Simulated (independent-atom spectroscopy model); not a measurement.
# MgAl₂H₈: X-ray fluorescence

Material: MgAl₂H₈, density 1.001 g/cm³ (from a DFT-relaxed cell). Calculated with the Sherman equation for a thick sample under monochromatic light: primary fluorescence only, ideal detector. Only a fixed set of main lines is modelled (Kα, Kβ; from Sc Lℓ, Lη, Lα, Lβ1-4,6,15, Lγ1-3; from Gd Mα and Mβ, which are rough), and Siegbahn partners within 80 eV are merged at their weighted mean. Lines under 1 keV or 0.3 % are left out.

Conditions: 12 keV photons, incidence 45°, take-off 45° from the surface.

```tsv
energy (keV)	assignment	relative intensity	depth (μm)
1.254	Mg Kα1,2	69.5	13
1.487	Al Kα1,2	100.0	5.0
1.554	Al Kβ1,3	1.5	5.5
```

The depth is the 1/e sampling depth of each line in this geometry.

No peak is listed for H: its lines are not excited, lie outside the range or fall under the cut.
